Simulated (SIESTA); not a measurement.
# YCrO4 (I4_1/amd) in SIESTA: runs at scaled volumes

Single points of YCrO4 at other volumes, in PBE.

Everything below comes from runs of SIESTA 5.4.2. Logs are shortened: lines on timing, memory, paths and dates and some standing lists are left out, and cuts for length are marked.

**1. The structure**

The structure is tetragonal, space group I4_1/amd (No. 141). Conventional cell: a = 7.112 Å, b = 7.112 Å, c = 6.251 Å, α = 90.00°, β = 90.00°, γ = 90.00°. Y (site symmetry -4m2) has 8 O at 2.32 to 2.45 Å as nearest neighbours. Cr (site symmetry -4m2) has 4 O at 1.67 Å as nearest neighbours. Around O (site symmetry m) lie 1 Cr at 1.67 Å.

**2. Single point, PBE, collinear spin, ferromagnetic start, 12.38 Å³/atom**

Input file YCrO4.fdf:

```
SystemName                      YCrO4
SystemLabel                     YCrO4
NumberOfSpecies                 3
NumberOfAtoms                   12
%block ChemicalSpeciesLabel
  1  39 Y
  2  24 Cr
  3   8 O
%endblock ChemicalSpeciesLabel

LatticeConstant                 1.0 Ang
%block LatticeVectors
    -3.4834082026     3.4834082026     3.0616963828
     3.4834082026    -3.4834082026     3.0616963828
     3.4834082026     3.4834082026    -3.0616963828
%endblock LatticeVectors
AtomicCoordinatesFormat         Fractional
%block AtomicCoordinatesAndAtomicSpecies
     0.7500000000     0.2500000000     0.5000000000  1  Y
     0.0000000000     0.0000000000     0.0000000000  1  Y
     0.2500000000     0.7500000000     0.5000000000  2  Cr
     0.5000000000     0.5000000000     0.0000000000  2  Cr
     0.6680000000     0.8500000000     0.1820000000  3  O
     0.6000000000     0.9180000000     0.6820000000  3  O
     0.6680000000     0.4860000000     0.8180000000  3  O
     0.2360000000     0.9180000000     0.3180000000  3  O
     0.0820000000     0.7640000000     0.6820000000  3  O
     0.1500000000     0.3320000000     0.8180000000  3  O
     0.0820000000     0.4000000000     0.3180000000  3  O
     0.5140000000     0.3320000000     0.1820000000  3  O
%endblock AtomicCoordinatesAndAtomicSpecies

%block kgrid.MonkhorstPack
    6   0   0  0.0
    0   6   0  0.0
    0   0   6  0.0
%endblock kgrid.MonkhorstPack
XC.Functional                   GGA
XC.Authors                      PBE
PAO.BasisSize                   DZP
PAO.EnergyShift                 0.003 Ry
Mesh.Cutoff                     800 Ry
Spin                            polarized
%block DM.InitSpin
    1   0.000
    2   0.000
    3   3.000
    4   3.000
    5   0.000
    6   0.000
    7   0.000
    8   0.000
    9   0.000
   10   0.000
   11   0.000
   12   0.000
%endblock DM.InitSpin
OccupationFunction              FD
ElectronicTemperature           0.05 eV
MaxSCFIterations                200
SCF.MustConverge                false
SCF.Mixer.Method                Pulay
SCF.Mixer.Weight                0.1
SCF.Mixer.History               10
SCF.DM.Tolerance                5.0e-05
SCF.H.Tolerance                 1.0e-03 eV
WriteForces                     true
Charge.Mulliken                 end
%block PAO.Basis
  Y 5
  n=4 0 2
    3.677 0.000
  n=5 0 2
    9.467 0.000
  n=4 1 2
    4.308 0.000
  n=5 1 1
    9.467
  n=4 2 2
    8.361 0.000
  Cr 5
  n=3 0 2
    2.885 0.000
  n=4 0 2
    8.703 0.000
  n=3 1 2
    3.267 0.000
  n=4 1 1
    8.703
  n=3 2 2
    6.381 0.000
%endblock PAO.Basis
```

Potentials or basis: PseudoDojo 0.4 standard (PBE files), DZP (energy shift 0.003 Ry; two zetas on semicore shells).

Launch:

```bash
$ siesta < YCrO4.fdf > YCrO4.out 2>&1
```

YCrO4.out:

```text
Version         : 5.4.2

[... 6 lines left out ...]
 NOTE: Please see the manual for full details and compatibility measures.

reinit: Reading from standard input
reinit: Dumping input in INPUT_TMP.11450
************************** Dump of input data file ****************************
SystemName                      YCrO4
SystemLabel                     YCrO4
NumberOfSpecies                 3
NumberOfAtoms                   12
%block ChemicalSpeciesLabel
  1  39 Y
  2  24 Cr
  3   8 O
%endblock ChemicalSpeciesLabel
LatticeConstant                 1.0 Ang
%block LatticeVectors
    -3.4834082026     3.4834082026     3.0616963828
     3.4834082026    -3.4834082026     3.0616963828
     3.4834082026     3.4834082026    -3.0616963828
%endblock LatticeVectors
AtomicCoordinatesFormat         Fractional
%block AtomicCoordinatesAndAtomicSpecies
     0.7500000000     0.2500000000     0.5000000000  1  Y
     0.0000000000     0.0000000000     0.0000000000  1  Y
     0.2500000000     0.7500000000     0.5000000000  2  Cr
     0.5000000000     0.5000000000     0.0000000000  2  Cr
     0.6680000000     0.8500000000     0.1820000000  3  O
     0.6000000000     0.9180000000     0.6820000000  3  O
     0.6680000000     0.4860000000     0.8180000000  3  O
     0.2360000000     0.9180000000     0.3180000000  3  O
     0.0820000000     0.7640000000     0.6820000000  3  O
     0.1500000000     0.3320000000     0.8180000000  3  O
     0.0820000000     0.4000000000     0.3180000000  3  O
     0.5140000000     0.3320000000     0.1820000000  3  O
%endblock AtomicCoordinatesAndAtomicSpecies
%block kgrid.MonkhorstPack
    6   0   0  0.0
    0   6   0  0.0
    0   0   6  0.0
%endblock kgrid.MonkhorstPack
XC.Functional                   GGA
XC.Authors                      PBE
PAO.BasisSize                   DZP
PAO.EnergyShift                 0.003 Ry
Mesh.Cutoff                     800 Ry
Spin                            polarized
%block DM.InitSpin
    1   0.000
    2   0.000
    3   3.000
    4   3.000
    5   0.000
    6   0.000
    7   0.000
    8   0.000
    9   0.000
   10   0.000
   11   0.000
   12   0.000
%endblock DM.InitSpin
OccupationFunction              FD
ElectronicTemperature           0.05 eV
MaxSCFIterations                200
SCF.MustConverge                false
SCF.Mixer.Method                Pulay
SCF.Mixer.Weight                0.1
SCF.Mixer.History               10
SCF.DM.Tolerance                5.0e-05
[... 1017 lines left out ...]
    (Free)Eharris+ p_basis*V_orbitals  =      -10664.141760 eV

mulliken: Atomic and Orbital Populations:

mulliken: Spin UP

Species: Y
Atom  Qatom  Qorb
               4s      4s      5s      5s      4py     4pz     4px     4py
               4pz     4px     5py     5pz     5px     4dxy    4dyz    4dz2
               4dxz    4dx2-y2 4dxy    4dyz    4dz2    4dxz    4dx2-y2
   1  4.720   0.936   0.018   0.063   0.062   0.958   0.958   0.958   0.036
              0.032   0.036   0.060   0.047   0.060   0.045   0.051   0.018

              0.051   0.154   0.036   0.041   0.079   0.041  -0.023
   2  4.720   0.936   0.018   0.062   0.062   0.958   0.958   0.958   0.036
              0.032   0.036   0.061   0.047   0.061   0.045   0.051   0.018

              0.051   0.154   0.036   0.041   0.079   0.041  -0.023

Species: Cr
Atom  Qatom  Qorb
               3s      3s      4s      4s      3py     3pz     3px     3py
               3pz     3px     4py     4pz     4px     3dxy    3dyz    3dz2
               3dxz    3dx2-y2 3dxy    3dyz    3dz2    3dxz    3dx2-y2
   3  6.833   0.937   0.039   0.088   0.044   0.946   0.948   0.946   0.057
              0.051   0.057   0.084   0.073   0.084   0.321   0.189   0.522

              0.189   0.171   0.264   0.197   0.231   0.197   0.201
   4  6.834   0.937   0.039   0.088   0.044   0.946   0.948   0.946   0.057
              0.051   0.057   0.084   0.073   0.084   0.321   0.189   0.522

              0.189   0.171   0.264   0.196   0.231   0.196   0.201

Species: O
Atom  Qatom  Qorb
               2s      2s      2py     2pz     2px     2py     2pz     2px
               3Pdxy   3Pdyz   3Pdz2   3Pdxz   3Pdx2-y2
   5  3.359   0.989  -0.052   0.942   0.880   0.809  -0.108  -0.084  -0.031
              0.003   0.003   0.004   0.002   0.003
   6  3.359   0.989  -0.052   0.809   0.880   0.942  -0.031  -0.084  -0.108
              0.003   0.002   0.004   0.003   0.003
   7  3.359   0.989  -0.052   0.942   0.880   0.809  -0.108  -0.084  -0.031
              0.003   0.003   0.004   0.002   0.003
   8  3.359   0.989  -0.052   0.809   0.880   0.942  -0.031  -0.084  -0.108
              0.003   0.002   0.004   0.003   0.003
   9  3.359   0.989  -0.052   0.942   0.880   0.809  -0.108  -0.084  -0.031
              0.003   0.003   0.004   0.002   0.003
  10  3.359   0.989  -0.052   0.809   0.880   0.942  -0.031  -0.084  -0.108
              0.003   0.002   0.004   0.003   0.003
  11  3.359   0.989  -0.052   0.942   0.880   0.809  -0.108  -0.084  -0.031
              0.003   0.003   0.004   0.002   0.003
  12  3.359   0.989  -0.052   0.809   0.880   0.942  -0.031  -0.084  -0.108
              0.003   0.002   0.004   0.003   0.003

mulliken: Qtot =       49.982

mulliken: Spin DOWN

Species: Y
Atom  Qatom  Qorb
               4s      4s      5s      5s      4py     4pz     4px     4py
               4pz     4px     5py     5pz     5px     4dxy    4dyz    4dz2
               4dxz    4dx2-y2 4dxy    4dyz    4dz2    4dxz    4dx2-y2
   1  4.669   0.936   0.018   0.064   0.057   0.957   0.957   0.957   0.037
              0.033   0.037   0.058   0.045   0.058   0.021   0.044   0.011

              0.044   0.150   0.035   0.043   0.084   0.043  -0.020
   2  4.669   0.936   0.018   0.063   0.057   0.957   0.957   0.957   0.037
              0.033   0.037   0.058   0.045   0.058   0.021   0.044   0.011

              0.044   0.150   0.035   0.043   0.084   0.043  -0.020

Species: Cr
Atom  Qatom  Qorb
               3s      3s      4s      4s      3py     3pz     3px     3py
               3pz     3px     4py     4pz     4px     3dxy    3dyz    3dz2
               3dxz    3dx2-y2 3dxy    3dyz    3dz2    3dxz    3dx2-y2
   3  5.952   0.929   0.036   0.085   0.044   0.946   0.949   0.946   0.056
              0.048   0.056   0.082   0.072   0.082   0.149   0.176   0.187

              0.176   0.158   0.148   0.181   0.086   0.181   0.181
   4  5.952   0.929   0.036   0.085   0.044   0.946   0.949   0.946   0.056
              0.048   0.056   0.082   0.072   0.082   0.149   0.176   0.187

              0.176   0.158   0.148   0.180   0.086   0.180   0.181

Species: O
Atom  Qatom  Qorb
               2s      2s      2py     2pz     2px     2py     2pz     2px
               3Pdxy   3Pdyz   3Pdz2   3Pdxz   3Pdx2-y2
   5  3.347   0.990  -0.052   0.934   0.867   0.796  -0.101  -0.076  -0.024
              0.003   0.002   0.003   0.002   0.002
   6  3.347   0.990  -0.052   0.796   0.867   0.934  -0.024  -0.076  -0.101
              0.003   0.002   0.003   0.002   0.002
   7  3.347   0.990  -0.052   0.934   0.867   0.796  -0.101  -0.076  -0.024
              0.003   0.002   0.003   0.002   0.002
   8  3.347   0.990  -0.052   0.796   0.867   0.934  -0.024  -0.076  -0.101
              0.003   0.002   0.003   0.002   0.002
   9  3.347   0.990  -0.052   0.934   0.867   0.796  -0.101  -0.076  -0.024
              0.003   0.002   0.003   0.002   0.002
  10  3.347   0.990  -0.052   0.796   0.867   0.934  -0.024  -0.076  -0.101
              0.003   0.002   0.003   0.002   0.002
  11  3.347   0.990  -0.052   0.934   0.867   0.796  -0.101  -0.076  -0.024
              0.003   0.002   0.003   0.002   0.002
  12  3.347   0.990  -0.052   0.796   0.867   0.934  -0.024  -0.076  -0.101
              0.003   0.002   0.003   0.002   0.002

mulliken: Qtot =       48.018

Mulliken Atomic Populations:
Atom #   charge [q] valence [e]      Sz [e]  Species
     1     1.611019    9.388981    0.050906  Y
     2     1.611281    9.388719    0.050900  Y
     3     1.214577   12.785423    0.881515  Cr
     4     1.213914   12.786086    0.881518  Cr
     5    -0.706354    6.706354    0.012433  O
     6    -0.706346    6.706346    0.012433  O
     7    -0.706343    6.706343    0.012432  O
     8    -0.706353    6.706353    0.012433  O
     9    -0.706353    6.706353    0.012433  O
    10    -0.706354    6.706354    0.012433  O
    11    -0.706346    6.706346    0.012433  O
    12    -0.706343    6.706343    0.012432  O
 Total     0.000000                1.964300

Job completed
```

Run time: 11 min. Hardware: 1 thread of Arm Neoverse V2, shared host; peak memory 0.93 GiB.

Results:

- Free energy: -10673.9006 eV
- Pressure: 22.8 GPa
- Largest force: 2.981 eV/Å
- Band gap on the k mesh: none (metal or under the smearing width)
- Net moment: 1.96 μB per cell
- Site moments: Y +0.05; Cr +0.88; O +0.01 μB

Caveat: the basis of atomic orbitals isn't converged, which shifts pressures, moduli and gaps; semilocal functionals often make such compounds metallic where correlation or magnetic order opens a gap, which also shifts bond lengths; only a ferromagnetic start was run, and an antiferromagnetic order may lie lower in energy; forces of over 1 eV/Å show positions far from the minimum, so gaps and moduli don't describe the material at rest.
